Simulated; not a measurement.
This GeAs structure is the end of a relaxation. The cell was found from a structure generator's guess, not taken from experiment.

Theory: DFT PBE, scalar-relativistic, plane waves, PAW. Cutoff 420 eV, Γ-centred mesh, Gaussian smearing, no spin polarisation.

```yaml
crystal:
  lattice:
    - [0.00000, 3.37354, 3.37354]
    - [3.37354, 0.00000, 3.37354]
    - [3.37354, 3.37354, 0.00000]
  atoms:
    - { symbol: Ge, position: [0.75000, 0.75000, 0.75000] }
    - { symbol: Ge, position: [0.50000, 0.50000, 0.50000] }
    - { symbol: As, position: [0.25000, 0.25000, 0.25000] }
    - { symbol: As, position: [0.00000, 0.00000, 0.00000] }
```

Formation energies are uncorrected and refer to the elements' standard structures at the same level.

(1) Find its symmetry and describe it.

(2) How far does it lie from the elements in energy?

(3) Is it a metal?

Results:

(1) Fd-3m (No. 227), the NaTl (B32) type. Conventional cell: a = 6.747 Å. Around Ge lie 4 As at 2.92 Å, 4 Ge at 2.92 Å and 6 As at 3.37 Å; As has 4 As at 2.92 Å, 4 Ge at 2.92 Å and 6 Ge at 3.37 Å.

(2) +0.38 eV/atom. The separate elements lie lower, so it is unstable against them.

(3) Yes, bands cross the Fermi level on the 12×12×12 mesh.

The last run used a 12×12×12 mesh for its 4-atom cell and Gaussian smearing of 0.10 eV. The reference form of As is held partly by dispersion forces, which this level lacks. A structure relaxed within its symmetry needn't be a true minimum. Another cell of GeAs relaxed alike, in I4mm (a cell as deposited in COD), lies 0.33 eV/atom lower, so this cell isn't the stable form at this level.

Wall-clock times, where recorded: PBE single point (4 atoms), 4.3 s; PBE cell relaxation (3 runs, 2 to 4 atoms), 23 s to 8.4 min each. They ran on one thread of Intel Xeon at 2.5 GHz (Skylake/Cascade Lake). Launch command: `dft run input.yaml --threads 1 --pin off --max-ram 2560MiB --backend cpu --events-out ev --progress --plain --runs-dir out`. The times give a sense of scale, and aren't a controlled comparison. The hosts were shared, and the program was a development build.
